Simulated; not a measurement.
Crystal: KCl (Sylvite).

```xyz
2
Lattice="0.0000 3.1465 3.1465 3.1465 0.0000 3.1465 3.1465 3.1465 0.0000" Properties=species:S:1:pos:R:3 pbc="T T T"
K     0.0000    0.0000    0.0000
Cl    3.1465    3.1465    3.1465
```

Base run:

* Program: an electronic-structure code
* Functional: r2SCAN
* Potentials or basis: all-electron LAPW, scalar-relativistic
* Cutoff: 139 eV (chosen from the basis error)
* Basis error allowed: 0.001 eV/atom
* k mesh: 7 × 7 × 7
* Occupations: fermi-dirac, width 0.05 eV
* Spin: no spin polarisation

Its results: band gap on the k mesh 5.83 eV, direct; pressure 0.0 GPa.

Q: The run is repeated on the same cell with these changes: functional from r2SCAN to PBEsol. What comes out?

A: Band gap on the k mesh 5.03 eV, direct; pressure -0.4 GPa.

r2SCAN gives the wider gap, since meta-GGAs in the generalised Kohn-Sham scheme recover part of the derivative discontinuity.

Wall time of the runs with 2 atoms in the input: PBEsol band structure, 4 s; r2SCAN band structure, 5.4 s. They ran on one thread of Arm Neoverse V2. This isn't a like-for-like benchmark. The hosts were shared, and the program was a development build.
